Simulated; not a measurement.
## Field gradients against strain in AgI

```xyz
2
Lattice="0.0000 3.0335 3.0335 3.0335 0.0000 3.0335 3.0335 3.0335 0.0000" Properties=species:S:1:pos:R:3 pbc="T T T"
Ag    0.0000    0.0000    0.0000
I     3.0335    3.0335    3.0335
```

Atoms are numbered in the order listed.

The cell is COD entry 1509386, as deposited and not checked against the literature; nothing was relaxed.

Level of theory: DFT, PBEsol, all-electron PAW with datasets made for the crystal, scalar-relativistic.

The runs use a Γ-centred 8×8×8 k mesh, Fermi–Dirac smearing of 0.02 eV, cutoff 240 eV (chosen by the program for this cell), no spin polarisation.

The strain is applied along the Cartesian axes of the cell as listed (γ is the engineering shear, twice εxy = εyz = εzx). Fractional coordinates are held (clamped ions).

The columns are Cartesian components of the electric field gradient at the nuclei, in 10²¹ V/m².

Spin–orbit coupling is left out, which moves gradients at and beside heavy atoms by some per cent and at worst by a factor of two.

Only quantities that a quadratic follows smoothly over the whole series are listed; rougher ones are left out.

```
      γ  Vxy at Ag1  Vxy at I2
-0.0300        0.26      -2.50
-0.0100        0.09      -0.85
 0.0000        0.00       0.00
 0.0100       -0.09       0.86
 0.0200       -0.18       1.73
 0.0300       -0.27       2.61
```

Question: Fit the series and give the gradient–strain slopes.

Answer: Least-squares fits y = p0 + p1 x + p2 x² to the rows give Vxy at Ag1: p1 = -8.86, p2 = -6; Vxy at I2: p1 = 85.2, p2 = 62. The slopes p1 are in 10²¹ V/m² per unit strain, for clamped ions.

Question: One run, at γ = -0.0200, is withheld. Predict its row.

Answer: The fits give 0.18, -1.68; the run gave 0.18, -1.68.

Run times: 7 timed runs behind this (inputs of 2 atoms) took 8.3 to 10 s of wall time each (median 8.5 s), on one thread of Arm Neoverse V2 or Intel Xeon Platinum 8375C (Ice Lake). Launch command: `dft run input.yaml --threads 1 --pin off --max-ram 3072MiB --backend cpu --events-out ev --progress --plain --runs-dir out`. The hosts were shared with other jobs. The program was a development build.
